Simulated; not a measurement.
## Band table of YRh

```
CELL_PARAMETERS angstrom
3.40700 0.00000 0.00000
0.00000 3.40700 0.00000
0.00000 0.00000 3.40700
ATOMIC_POSITIONS crystal
Y 0.50000 0.50000 0.50000
Rh 0.00000 0.00000 0.00000
```

Atoms are numbered in the order listed.

The cell is COD entry 2310893, as deposited and not checked against the literature; nothing was relaxed.

Theory: DFT, PBE, all-electron LAPW, Dirac equation with spin-orbit coupling.

The runs use a Γ-centred 11×11×11 k mesh, Fermi–Dirac smearing of 0.08 eV, basis error target 0.25 meV/atom, no spin polarisation.

Path points, in fractions of the reciprocal vectors: Γ (0.000, 0.000, 0.000), X (0.000, 0.500, 0.000), M (0.500, 0.500, 0.000), R (0.500, 0.500, 0.500). Levels in eV from the Fermi level, one of each degenerate spinor pair; bands 41 to 65, counted from the lowest band of the run. The gap is zero.

```
# k(1/Å) point b41 b43 b45 b47 b49 b51 b53 b55 b57 b59 b61 b63 b65
0.000 Γ -21.50 -21.50 -5.87 -3.91 -3.91 -1.75 -1.75 -1.53 2.23 2.23 5.87 5.87 5.99
0.184 - -21.54 -21.50 -5.68 -3.84 -3.78 -1.77 -1.74 -1.53 2.07 2.28 5.07 5.20 5.83
0.369 - -21.63 -21.49 -5.14 -3.63 -3.45 -1.81 -1.73 -1.50 1.65 2.29 3.96 4.10 5.61
0.553 - -21.73 -21.48 -4.34 -3.34 -3.02 -1.86 -1.74 -1.42 1.10 1.86 3.06 3.19 5.35
0.738 - -21.80 -21.47 -3.48 -3.05 -2.65 -1.89 -1.75 -1.34 0.60 0.97 2.48 2.60 5.14
0.922 X -21.83 -21.47 -3.06 -2.92 -2.45 -1.92 -1.75 -1.31 0.39 0.45 2.28 2.39 5.06
1.107 - -21.84 -21.49 -3.12 -2.83 -2.68 -1.93 -1.55 -1.43 0.33 0.68 2.48 2.65 5.09
1.291 - -21.86 -21.53 -3.39 -3.11 -2.38 -2.14 -1.87 -0.76 0.14 1.38 2.71 3.39 5.18
1.475 - -21.91 -21.56 -3.73 -3.46 -2.41 -2.27 -1.67 0.02 0.25 2.22 2.62 4.28 5.27
1.660 - -21.96 -21.56 -3.99 -3.70 -2.62 -2.50 -0.97 0.09 1.25 2.16 2.82 5.05 5.34
1.844 M -21.97 -21.56 -4.08 -3.78 -2.69 -2.58 -0.67 0.25 1.79 1.80 2.90 5.36 5.38
2.105 - -21.94 -21.56 -3.93 -3.61 -2.57 -2.39 -1.17 -0.35 1.44 2.04 2.77 4.75 5.38
2.366 - -21.84 -21.56 -3.86 -3.27 -2.33 -2.14 -1.87 -1.48 1.43 2.22 2.28 3.76 5.44
2.627 - -21.69 -21.54 -4.56 -3.40 -3.05 -2.03 -1.85 -1.47 1.82 2.27 2.60 3.60 5.59
2.887 - -21.56 -21.52 -5.50 -3.75 -3.68 -1.82 -1.74 -1.50 2.05 2.24 4.45 4.70 5.80
3.148 Γ -21.50 -21.50 -5.87 -3.91 -3.91 -1.75 -1.75 -1.53 2.23 2.23 5.87 5.87 5.99
3.468 - -21.56 -21.55 -5.32 -3.62 -3.62 -1.86 -1.78 -1.48 2.13 2.14 3.85 5.01 5.04
3.787 - -21.68 -21.66 -3.98 -2.94 -2.93 -2.15 -2.11 -1.80 2.19 2.19 2.96 3.69 3.75
4.107 - -21.80 -21.79 -2.88 -2.49 -2.45 -2.31 -2.14 -2.10 1.52 1.63 3.92 3.92 4.63
4.426 - -21.90 -21.90 -2.84 -2.52 -2.46 -1.56 -1.56 -1.29 0.24 0.34 5.55 5.58 6.19
4.745 R -21.94 -21.94 -2.48 -2.48 -2.38 -1.14 -0.95 -0.95 -0.62 -0.62 5.01 6.84 6.84
5.006 - -21.93 -21.89 -2.73 -2.57 -2.43 -1.66 -1.47 -0.65 -0.32 0.19 5.61 5.90 6.21
5.267 - -21.90 -21.78 -3.04 -2.82 -2.44 -2.25 -1.87 -0.25 -0.09 1.15 3.83 5.24 6.70
5.528 - -21.87 -21.63 -3.10 -2.92 -2.68 -2.28 -1.96 -0.54 0.09 1.88 2.21 4.95 5.04
5.789 - -21.84 -21.52 -3.04 -2.88 -2.76 -2.03 -1.63 -1.28 0.28 0.94 2.24 3.24 5.10
6.049 X -21.83 -21.47 -3.06 -2.92 -2.45 -1.92 -1.75 -1.31 0.39 0.45 2.28 2.39 5.06
7.353 R -21.94 -21.94 -2.48 -2.48 -2.38 -1.14 -0.95 -0.95 -0.62 -0.62 5.01 6.84 6.84
7.538 - -21.94 -21.91 -2.58 -2.55 -2.44 -1.73 -0.84 -0.73 -0.62 -0.14 5.47 5.92 6.83
7.722 - -21.95 -21.82 -2.88 -2.76 -2.54 -2.53 -0.64 -0.25 -0.14 0.16 4.62 6.71 6.78
7.907 - -21.96 -21.70 -3.43 -3.29 -2.67 -2.58 -0.65 0.23 0.59 0.63 3.64 6.71 6.75
8.091 - -21.97 -21.60 -3.92 -3.64 -2.69 -2.58 -0.67 0.25 1.39 1.41 3.08 5.81 5.82
8.276 M -21.97 -21.56 -4.08 -3.78 -2.69 -2.58 -0.67 0.25 1.79 1.80 2.90 5.36 5.38
```

The run behind this (2 atoms in its input) took 2.9 min of wall time on one thread (processor not recorded). The program was a development build.
